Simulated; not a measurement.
# YS (I4/mmm): convergence with wavefunction cutoff

Aim: find how far wavefunction cutoff must go before the results for YS settle, at r2SCAN. This setting moves, with any that are tied to it; all else stays.

Program: an electronic-structure code. These are calculated values, not measurements. Logs are shortened: lines on timing, memory, paths and dates and some standing lists are left out, and cuts for length are marked.

**1. Starting point**

The structure is tetragonal, space group I4/mmm (No. 139). The conventional cell has a = 3.818 Å, b = 3.818 Å, c = 21.350 Å, α = 90.00°, β = 90.00°, γ = 90.00°. Y (site symmetry 4mm) has 5 S at 2.75 to 2.79 Å as nearest neighbours. S (site symmetry 4mm) has 5 Y at 2.75 to 2.79 Å as nearest neighbours.

The cell comes from a database or a generator and needn't be the stable form of this composition.

**2. With wavefunction cutoff 400 eV**

input.yaml

```yaml
crystal:
  lattice:
    - [-1.908753, 1.908753, 10.67486]
    - [1.908753, -1.908753, 10.67486]
    - [1.908753, 1.908753, -10.67486]
  atoms:
    - { symbol: "Y", position: [0.696346, 0.696346, 0.0] }
    - { symbol: "Y", position: [0.303654, 0.303654, 0.0] }
    - { symbol: S, position: [0.82704, 0.82704, 0.0] }
    - { symbol: S, position: [0.17296, 0.17296, 0.0] }
hamiltonian:
  xc: r2scan
  pseudopotentials: { kind: paw, level: accurate }
kpoints:
  mp_grid: { grid: [8, 8, 8] }
scf:
  occupations: { method: fermi_dirac, width: 0.05 }
output:
  forces: true
  stress: true
  eigenvalues: true
basis:
  ecutwfc: "400 eV"
```

Potentials or basis: built-in PAW earlier set.

Launch:

```bash
$ dft run input.yaml --threads 2 --pin off --max-ram 5632MiB --backend cpu --events-out ev --progress --plain --runs-dir out
```

It took 13 s on 2 threads of Arm Neoverse V1, shared host; peak memory 0.64 GiB.

What came out:

```
Free energy            : -9540.0076 eV
Pressure               : -0.4 GPa
Largest force          : 0.081 eV/Å
Band gap on the k mesh : none (metal or under the smearing width)
```

**3. With wavefunction cutoff 500 eV**

input.yaml: that of step 2 with these lines changed.

```diff
@@ -22,2 +22,2 @@
 basis:
-  ecutwfc: "400 eV"
+  ecutwfc: "500 eV"
```

Potentials or basis: built-in PAW earlier set.

Launch:

```bash
$ dft run input.yaml --threads 2 --pin off --max-ram 5632MiB --backend cpu --events-out ev --progress --plain --runs-dir out
```

Run time: 20 s. Hardware: 2 threads of Arm Neoverse V1, shared host; peak memory 0.82 GiB.

Results:

```
Free energy            : -9540.0847 eV
Pressure               : -0.4 GPa
Largest force          : 0.078 eV/Å
Band gap on the k mesh : none (metal or under the smearing width)
```

**4. With wavefunction cutoff 600 eV**

input.yaml: that of step 3 with these lines changed.

```diff
@@ -22,2 +22,2 @@
 basis:
-  ecutwfc: "500 eV"
+  ecutwfc: "600 eV"
```

Launch:

```bash
$ dft run input.yaml --threads 2 --pin off --max-ram 5632MiB --backend cpu --events-out ev --progress --plain --runs-dir out
```

Wall time 21 s (2 threads of Arm Neoverse V1, shared host); peak memory 0.96 GiB.

What came out:

- Free energy: -9540.0929 eV
- Pressure: -0.4 GPa
- Largest force: 0.078 eV/Å
- Band gap on the k mesh: none (metal or under the smearing width)

**5. With wavefunction cutoff 700 eV**

input.yaml: that of step 4 with these lines changed.

```diff
@@ -22,2 +22,2 @@
 basis:
-  ecutwfc: "600 eV"
+  ecutwfc: "700 eV"
```

Launch:

```bash
$ dft run input.yaml --threads 2 --pin off --max-ram 5632MiB --backend cpu --events-out ev --progress --plain --runs-dir out
```

It took 27 s on 2 threads of Arm Neoverse V1, shared host; peak memory 1.2 GiB.

Results:

```
Free energy            : -9540.0943 eV
Pressure               : -0.4 GPa
Largest force          : 0.078 eV/Å
Band gap on the k mesh : none (metal or under the smearing width)
```

**6. With wavefunction cutoff 850 eV**

input.yaml: that of step 5 with these lines changed.

```diff
@@ -22,2 +22,2 @@
 basis:
-  ecutwfc: "700 eV"
+  ecutwfc: "850 eV"
```

Potentials or basis: built-in PAW earlier set.

Launch:

```bash
$ dft run input.yaml --threads 2 --pin off --max-ram 5632MiB --backend cpu --events-out ev --progress --plain --runs-dir out
```

Run time: 35 s. Hardware: 2 threads of Arm Neoverse V1, shared host; peak memory 1.5 GiB.

Results (log left out):

| Property | Result |
| --- | --- |
| Free energy | -9540.0956 eV |
| Pressure | -0.4 GPa |
| Largest force | 0.078 eV/Å |
| Band gap on the k mesh | none (metal or under the smearing width) |

**7. With wavefunction cutoff 1000 eV**

input.yaml: that of step 6 with these lines changed.

```diff
@@ -22,2 +22,2 @@
 basis:
-  ecutwfc: "850 eV"
+  ecutwfc: "1000 eV"
```

Launch:

```bash
$ dft run input.yaml --threads 2 --pin off --max-ram 5632MiB --backend cpu --events-out ev --progress --plain --runs-dir out
```

It took 49 s on 2 threads of Arm Neoverse V1, shared host; peak memory 1.7 GiB.

It converged, with:

```yaml
Free_energy: -9540.0965 eV
Pressure: -0.4 GPa
Largest_force: 0.078 eV/Å
Band_gap_on_the_k_mesh: none (metal or under the smearing width)
```

**8. With wavefunction cutoff 1200 eV**

input.yaml: that of step 7 with these lines changed.

```diff
@@ -22,2 +22,2 @@
 basis:
-  ecutwfc: "1000 eV"
+  ecutwfc: "1200 eV"
```

Launch:

```bash
$ dft run input.yaml --threads 2 --pin off --max-ram 5632MiB --backend cpu --events-out ev --progress --plain --runs-dir out
```

Run time: 72 s. Hardware: 2 threads of Arm Neoverse V1, shared host; peak memory 2.2 GiB.

It converged, with:

```yaml
Free_energy: -9540.0970 eV
Pressure: -0.4 GPa
Largest_force: 0.078 eV/Å
Band_gap_on_the_k_mesh: none (metal or under the smearing width)
```

**9. With wavefunction cutoff 1400 eV**

input.yaml: that of step 8 with these lines changed.

```diff
@@ -22,2 +22,2 @@
 basis:
-  ecutwfc: "1200 eV"
+  ecutwfc: "1400 eV"
```

Potentials or basis: built-in PAW earlier set.

Launch:

```bash
$ dft run input.yaml --threads 2 --pin off --max-ram 5632MiB --backend cpu --events-out ev --progress --plain --runs-dir out
```

Wall time 81 s (2 threads of Arm Neoverse V1, shared host); peak memory 2.6 GiB.

The run converged. Its results:

* Free energy: -9540.0974 eV
* Pressure: -0.4 GPa
* Largest force: 0.078 eV/Å
* Band gap on the k mesh: none (metal or under the smearing width)

**10. With wavefunction cutoff 1700 eV**

input.yaml: that of step 9 with these lines changed.

```diff
@@ -22,2 +22,2 @@
 basis:
-  ecutwfc: "1400 eV"
+  ecutwfc: "1700 eV"
```

Potentials or basis: built-in PAW earlier set.

Launch:

```bash
$ dft run input.yaml --threads 2 --pin off --max-ram 5632MiB --backend cpu --events-out ev --progress --plain --runs-dir out
```

The log of the run:

```text
Warning: RAYON_NUM_THREADS=2 ignored (pool sized by the plan → 2); use --threads N
basis.fft_grid_basis auto: the FFT boxes are laid along the combinations [[1, 0, 1], [0, 1, 1], [0, 0, 1]] of the cell's own vectors, 3.818, 3.818 and 11.011 Å long. The dense box has 54×54×150 points. Along the cell's own vectors, as sized, it would have 150×150×150, 7.72 times as many. Of the 16 symmetry operations that the crystal satisfies within crystal.symmetry.tolerance (time reversal apart; of a slab, those that keep its plane) the dense box along the cell's own vectors carries 16, and the one as laid loses 12 of those. basis.fft_grid_basis: typed keeps the cell's own vectors: state it where this run's energies or levels are differenced outside the engine with another run's, or held beside a run that keeps those vectors.
Engine: dft, aarch64-unknown-linux-gnu
Pseudopotentials: kind: paw, level: accurate
Pseudopotential: Y, paw, valence charge 11, recommended cutoff 480 eV (high), Y.paw
Pseudopotential: S, paw, valence charge 6, recommended cutoff 580 eV (normal), S.paw#accurate
Functional definition: r2SCAN
  parameter k0 = 0.174
  parameter k1 = 0.065
  parameter a1 = 4.9479
  exchange = r2scan_x(k0 = k0, k1 = k1, a1 = a1)
  correlation = r2scan_c
Crystal: 4 atoms, lattice volume = 155.568 Å³
Basis set: ecut = 1700 eV, 24731 PW (Γ), FFT grids on a1+a3, a2+a3, a3, exchange–correlation on 216×216×600 points (64 copies of the dense FFT grid, shifted against one another)
Bands: 21, of which v1, the nominal top of the filled ones, is band 17 counted from 1 (16 counted from 0)
Symmetry: 16 space group operations
Space group: I4/mmm (ITA 139), of the structure as read, at distance tolerance 5.4e-5 Å
k-points: 59 of 512
Non-local potential: Y, projectors of the file, l = 0: 2, l = 1: 2, l = 2: 2, l = 3: 1
Non-local potential: S, projectors of the file, l = 0: 3, l = 1: 3, l = 2: 2, l = 3: 1, l = 4: 1
PAW form: soft (Blöchl's): semilocal exchange-correlation on the pseudo side does not see the compensation charge
[... 17 lines left out ...]
SCF converged after 8 iterations
Free energy (F): -9540.098113 eV
Harris-Foulkes:  -9540.098113 eV  (|F-HF|=1.38e-8)
Internal energy: -9540.088060 eV  (E = F + TS)
E sigma→0 (E₀):  -9540.093086 eV
Entropy (-TS):   -0.010053 eV (-2.513 meV/atom)
Fermi energy:    5.346125 eV
--- Per-component energies (eV) ---
  E_band       = -404.919855
  E_kinetic    = 911.591274
  E_local      = -5287.363202  (includes V_loc(G=0)·N_el)
  E_nonlocal   = 529.055515
  E_hartree    = 2051.140985
  E_xc         = -714.696888
  E_vxc        = -707.082960  (∫ρ·V_xc dr)
  E_paw        = -6684.939032  (= ΣΔE_a, less E_core_relax)
  E_vpaw       = 10.876384  (= ΣTr[D̂ρ^β], less what the cores' own moments, if any, meet on the grid)
  E_core_relax = -0.087680  (the energy of the cores' relaxation)
  E_aug_tail   = 0.000083  (compensation charges beyond the density's cutoff)
  E_vtau       = 35.722004  (kinetic-family band-sum trace: ∫τ·v_τ [+ j·A + Jᵃ·Aᵃ] dr)
  E_ewald      = -344.481599
  E_core_change = -0.307515  (= ΣΔE_core)
  E_smearing   = -0.010053  (= −TS)
  E_closure    = -0.000000  (closes the sum)
  Σ components = -9540.098113   (vs F -9540.098113, Δ=0.00e0)
--- Forces (eV/Å), atoms counted from 1 ---
  atom   1  Y      0.00000000    -0.00000000    -0.02428239
  atom   2  Y     -0.00000000     0.00000000     0.02428239
  atom   3  S     -0.00000000    -0.00000000    -0.07809632
  atom   4  S     -0.00000000    -0.00000000     0.07809632
  max |Σ_I F_I| component: 4.16e-17 eV/Å
--- Stress (GPa, compression-positive) ---
       -0.546884      -0.000000       0.000000
       -0.000000      -0.546884      -0.000000
        0.000000       0.000000      -0.212430
  P = ⅓ Tr σ = -0.4354 GPa (-4.354 kbar)
--- Band table (eV; the first three rows and the last of 59) ---
  k-point 0: bands = ["-39.4611", "-39.4042", "-19.0346", "-18.8145", "-18.8145", "-18.8071", "-18.6582", "-18.6582", "-9.6429", "-9.3700", "0.2908", "0.5009", "1.6985", "1.6985", "1.8505", "1.8505", "3.5660", "5.2780", "6.0185", "6.4826", "6.4826"]
  k-point 1: bands = ["-39.4533", "-39.4048", "-19.0330", "-18.9201", "-18.8476", "-18.7231", "-18.7099", "-18.6788", "-9.4363", "-9.2118", "0.1476", "0.5415", "0.9816", "0.9915", "1.3082", "1.3271", "4.5171", "6.1881", "6.2258", "6.2698", "6.7338"]
  k-point 2: bands = ["-39.4347", "-39.4061", "-19.0414", "-18.9731", "-18.9267", "-18.7950", "-18.7286", "-18.7028", "-9.1120", "-8.9853", "-0.2563", "-0.1683", "0.6523", "0.7643", "0.8084", "0.9309", "4.8262", "6.6485", "6.9359", "7.2354", "7.7162"]
  k-point 58: bands = ["-39.4611", "-39.4042", "-19.0346", "-18.8145", "-18.8145", "-18.8071", "-18.6582", "-18.6582", "-9.6429", "-9.3701", "0.2975", "0.4901", "1.6986", "1.6986", "1.8504", "1.8504", "3.5659", "5.2782", "6.4004", "6.4823", "6.4823"]
```

Wall time 1.9 min (2 threads of Arm Neoverse V1, shared host); peak memory 3.5 GiB.

Results:

```
Free energy            : -9540.0981 eV
Pressure               : -0.4 GPa
Largest force          : 0.078 eV/Å
Band gap on the k mesh : none (metal or under the smearing width)
```

**11. Summary**

```
wavefunction cutoff  energy less the tightest run, at zero smearing (meV/atom)  largest force (eV/Å)  SCF cycles  CPU time (s)  peak memory (GiB)
             400 eV                                                      22.63                 0.081           8            26               0.64
             500 eV                                                       3.36                 0.078           8            39               0.82
             600 eV                                                       1.30                 0.078           8            41               0.96
             700 eV                                                       0.96                 0.078           8            54                1.2
             850 eV                                                       0.62                 0.078           8            69                1.5
            1000 eV                                                       0.41                 0.078           8            97                1.7
            1200 eV                                                       0.28                 0.078           8           140                2.2
            1400 eV                                                       0.18                 0.078           8           160                2.6
            1700 eV                                                       0.00                 0.078           8           230                3.5
```

Against the tightest run, the energy stays within 1 meV/atom from 700 eV on; the largest force stays within 0.005 eV/Å from 400 eV on. The tightest run that finished is the yardstick and may itself not be fully converged.

Caveats: the PAW data sets come from PBE, with cores solved anew for the run's functional, which leaves a small shift of forces and pressure.
